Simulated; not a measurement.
Input and command of a plane-wave DFT calculation:

```yaml
crystal:
  lattice:
    - [3.8313174605, 0.0, 0.0]
    - [-1.9156587303, 3.3180182508, 0.0]
    - [0.0, 0.0, 6.3326220002]
  atoms:
    - { symbol: Si, position: [0.4237487492, 0.8474974984, 0.0156357581] }
    - { symbol: Si, position: [0.6666666667, 0.3333333333, 0.5630095] }
    - { symbol: Si, position: [0.3333333333, 0.6666666667, 0.4369905] }
    - { symbol: Si, position: [0.6666666667, 0.3333333333, 0.9369905] }
basis:
  ecutwfc: 420
kpoints:
  mp_grid: { grid: [12, 12, 6] }
hamiltonian:
  xc: lda
scf:
  occupations: { method: gaussian, width: 0.03 }
output:
  forces: true
  stress: true
  eigenvalues: true
  write_density: true
  write_potential: true
  elf: true
  volumetric_format: npy
```

```bash
dft run input.yaml --threads 1 --pin off --max-ram 2560MiB --backend cpu --events-out ev --progress --plain --runs-dir out
```

Processor: Intel(R) Xeon(R) Platinum 8488C (Sapphire Rapids), 1 thread, on a host shared with other jobs.

Estimate time, memory and problem size.

About 29 s on 1 thread of Intel(R) Xeon(R) Platinum 8488C (Sapphire Rapids) (shared host), peak memory 0.56 GiB. It solves 12 bands at 242 k points (the mesh reduced by the symmetry that the task leaves, which can be less than the crystal's) with about 1581 plane waves, in 6 SCF iterations.
